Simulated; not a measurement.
ZrS:

```
CELL_PARAMETERS angstrom
0.00000 2.62500 2.62500
2.62500 0.00000 2.62500
2.62500 2.62500 0.00000
ATOMIC_POSITIONS crystal
Zr 0.00000 0.00000 0.00000
S 0.50000 0.50000 0.50000
```

Base run:

```yaml
Program: an electronic-structure code
Functional: revPBE
Potentials_or_basis: all-electron LAPW, scalar-relativistic
Cutoff: 212 eV (chosen from the basis error)
Basis_error_allowed: 0.001 eV/atom
k_mesh: 9 × 9 × 9
Occupations: fermi-dirac, width 0.05 eV
Spin: no spin polarisation
```

Its results: pressure 0.2 GPa.

**Question.** After a change of settings the same cell gave: pressure -1.7 GPa. Which change was it?
A. functional from revPBE to RPBE
B. functional from revPBE to PBEsol
C. functional from revPBE to PBE; occupations from fermi-dirac, width 0.05 eV to gaussian, width 0.017 eV

**Answer.** C.

Run times: 7 timed runs behind this (inputs of 2 atoms) took 4.7 to 11 s of wall time each (median 5.3 s), on one thread of Arm Neoverse V2. The hosts were shared with other jobs. The program was a development build.
